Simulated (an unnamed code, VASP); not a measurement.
TePb: VASP beside the unnamed code

```
Pb Te
1.0
     4.00229    0.00000    0.00000
     0.00000    4.00229    0.00000
     0.00000    0.00000    4.00229
Pb Te
1 1
Direct
  0.00000 0.00000 0.00000
  0.50000 0.50000 0.50000
```

Measurements of this composition are mostly on another form, of space group No. 225.

Alike in both runs: task relaxation of cell and atoms; functional BLYP; dispersion D4; k mesh 7 × 7 × 7; occupations fermi-dirac, width 0.05 eV; no spin polarisation.

|  | VASP | unnamed code |
| --- | --- | --- |
| version | VASP 6.6.1 | unnamed code |
| potentials or method | VASP PAW PBE potentials, release 64 (Pb_d, Te), cutoff 600 eV | all-electron LAPW, scalar-relativistic |

|  | VASP | unnamed code | unnamed code less VASP |
| --- | --- | --- | --- |
| relaxed volume (Å³/atom) | 38.47 | 32.71 | -5.757 |
| relaxed cell length with the largest relative difference (Å) | 4.253 | 4.029 | -0.2237 |
| energy change over the relaxation (meV/atom) | 32 | -16 | -48.6 |

One of these differences is far larger than is usual between the two programs; its cause wasn't traced. The unnamed code ran all-electron here, so the differences hold the error of VASP's frozen core and of both bases.

Caveats: the volume moved by over 15 % (VASP); the PAW data sets were made with another functional, which shifts forces and pressure a little (VASP); pairwise dispersion overbinds metals, which lowers pressure and volume (VASP). Spin-orbit coupling is left out, which matters for the levels of Pb, Te.

Time and hardware:

- unnamed code: 62 s of wall time on 1 thread of an Arm Neoverse V1, started by `dft run input.yaml --threads 1 --pin off --max-ram 3072MiB --backend cpu --events-out ev --progress --plain --runs-dir out`.

Each run was timed once on a host shared with other jobs, which can slow it. The unnamed code's time covers its whole relaxation, of 13 steps. The unnamed code was a development build.
